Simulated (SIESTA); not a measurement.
The system is NbC (Niobocarbide).

```
CELL_PARAMETERS angstrom
0.00000 2.23455 2.23455
2.23455 0.00000 2.23455
2.23455 2.23455 0.00000
ATOMIC_POSITIONS crystal
Nb 0.00000 0.00000 0.00000
C 0.50000 0.50000 0.50000
```

* Program: SIESTA 5.4.2
* Task: single point
* Functional: PBE
* Potentials or basis: PseudoDojo 0.4 standard (PBE files)
* Basis: DZP (energy shift 0.002 Ry; radii capped at 9.5 bohr)
* Grid cutoff: 800 Ry
* Energy shift: 0.002 Ry
* k mesh: 10 × 10 × 10
* Occupations: fermi-dirac, width 0.05 eV
* Spin: no spin polarisation

On this cell: pressure 5.9 GPa; largest force zero by symmetry; band gap on the k mesh none (metal or under the smearing width).

The same run follows on a disturbed copy (atoms moved at random, drawn with an rms of 0.05 Å):

```
Nb C
1.0
     0.00000    2.23455    2.23455
     2.23455    0.00000    2.23455
     2.23455    2.23455    0.00000
Nb C
1 1
Direct
  0.99574 0.00033 0.00776
  0.50918 0.51646 0.48787
```

What does the disturbed cell give?

The energy (extrapolated to zero smearing) moves by +13.4 meV/atom; pressure 6.6 GPa; largest force 0.789 eV/Å; band gap on the k mesh none (metal or under the smearing width).

Forces on the atoms (eV/Å):
```
Nb  -0.097 -0.167  0.764
C    0.097  0.168 -0.765
```

Stress tensor (GPa, compression positive):
```
5.98 0.00 0.00
0.00 6.01 0.00
0.00 0.00 7.82
```

Caveats: semicore shells carry a single zeta, which can move pressures by several GPa and volumes by a few percent; the basis of atomic orbitals isn't converged, which shifts pressures, moduli and gaps.

Two timed runs behind this (PBE single point; inputs of 2 atoms) needed 2 min of wall time each, on one thread of Arm Neoverse V1. Launch command of the longer: `siesta < NbC.fdf > NbC.out 2>&1`. The hosts were shared with other jobs, which can slow a run.
